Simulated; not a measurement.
Crystal: SnSeS.

```
Sn Se S
1.0
     3.76020    0.00000    0.00000
    -1.88010    3.25643    0.00000
     0.00000    0.00000    6.36403
Sn Se S
1 1 1
Cartesian
  0.0000 2.1710 0.0487
  0.0000 0.0000 4.8221
  1.8801 1.0855 1.4933
```

The cell comes from a database or a generator and needn't be the stable form of this composition.

Base run:

```yaml
Program: an electronic-structure code
Functional: LDA
Potentials_or_basis: built-in PAW
Cutoff: 420 eV
Density_cutoff: 1680 eV
k_mesh: 8 × 8 × 4
Occupations: fermi-dirac, width 0.05 eV
Spin: no spin polarisation
```

Its results: band gap on the k mesh 0.85 eV, indirect (least direct gap 1.18 eV); pressure -2.3 GPa; largest force 0.083 eV/Å.

Task: The run is repeated on the same cell with these changes: functional from LDA to PBEsol. What comes out?

Result: Band gap on the k mesh 0.93 eV, indirect (least direct gap 1.32 eV); pressure -0.7 GPa; largest force 0.051 eV/Å.

PBEsol binds less tightly than LDA, so the same cell stands under more pressure.

Caveats: spin-orbit coupling is left out, which moves the levels of the heavy elements; the PAW data sets come from PBE, with cores solved anew for the run's functional, which leaves a small shift of forces and pressure; this functional lacks dispersion, which binds the layers, so the pressure and a relaxed spacing across them are unreliable (some runs).

Not every run made on this cell is shown here.

Wall time of the runs with 3 atoms in the input: PBEsol band structure, 11 s; LDA band structure, 15 s. They ran on one thread of Intel Xeon at 2.3 GHz. Launch command: `dft run input.yaml --threads 1 --pin off --max-ram 3584MiB --backend cpu --events-out ev --progress --plain --runs-dir out`. The times give a sense of scale, and aren't a controlled comparison. The hosts were shared, so the times are rough. The program was a development build.
